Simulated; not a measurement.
All numbers below come from an electronic-structure code, DFT PBE, scalar-relativistic, plane waves, PAW, and for the lanthanide a 4f-in-core norm-conserving potential. Settings: cutoff 690 eV, Γ-centred meshes spaced at most about 0.3 Å⁻¹, and about 0.25 Å⁻¹ or finer for metals (2π included), Gaussian smearing. No spin polarisation.

Temperature and zero-point effects are left out.

Compare these two cells of HoTe₃, each relaxed at this level.

A.

```yaml
crystal:
  lattice:
    - [-3.18727, 3.18727, 3.18727]
    - [3.18727, -3.18727, 3.18727]
    - [3.18727, 3.18727, -3.18727]
  atoms:
    - { symbol: Ho, position: [0.00000, 0.00000, 0.00000] }
    - { symbol: Te, position: [0.00000, 0.50000, 0.50000] }
    - { symbol: Te, position: [0.50000, 0.00000, 0.50000] }
    - { symbol: Te, position: [0.50000, 0.50000, 0.00000] }
```

B.

```yaml
crystal:
  lattice:
    - [6.64501, 0.00000, 0.00000]
    - [-3.32250, 5.75475, 0.00000]
    - [0.00000, 0.00000, 5.96949]
  atoms:
    - { symbol: Ho, position: [0.33333, 0.66667, 0.75000] }
    - { symbol: Ho, position: [0.66667, 0.33333, 0.25000] }
    - { symbol: Te, position: [0.17399, 0.34799, 0.25000] }
    - { symbol: Te, position: [0.17399, 0.82601, 0.25000] }
    - { symbol: Te, position: [0.65201, 0.82601, 0.25000] }
    - { symbol: Te, position: [0.82601, 0.65201, 0.75000] }
    - { symbol: Te, position: [0.82601, 0.17399, 0.75000] }
    - { symbol: Te, position: [0.34799, 0.17399, 0.75000] }
```

Problem. Which would you expect to be lower, and how large is the difference?

Solution. A is lower, by 51 meV/atom. A has space group Im-3m (No. 229), 32.4 Å³/atom and no gap on its mesh; B has the Ni3Sn (D0_19) type, space group P6_3/mmc (No. 194), 28.5 Å³/atom and no gap. Counting Te atoms around Ho (those within 1.25 times the shortest such distance or 1.15 times the sum of covalent radii, 1.27 where that leaves under three), A has Ho 6 and B has Ho 12. The lower one is the more open, so pressure narrows the difference. Both come from invented guesses. The lowest form computed isn't among them: it has space group Cmcm (No. 63), 31.3 Å³/atom, is reached from a measured cell (COD) and lies 0.37 eV/atom below the best shown.

Spin–orbit coupling, which can matter for Te, is left out. In Im-3m an odd number of valence electrons (the lanthanide is held trivalent, its 4f shell in the core) allows no gap without spin; another valence of the lanthanide, a larger cell or a magnetic state could open one. Cells relaxed within their symmetry can be saddle points. Some candidate types were left out of the draw beforehand, so a known form may be missing.

The lanthanide is trivalent by construction, without f bands, f moments or other valences.
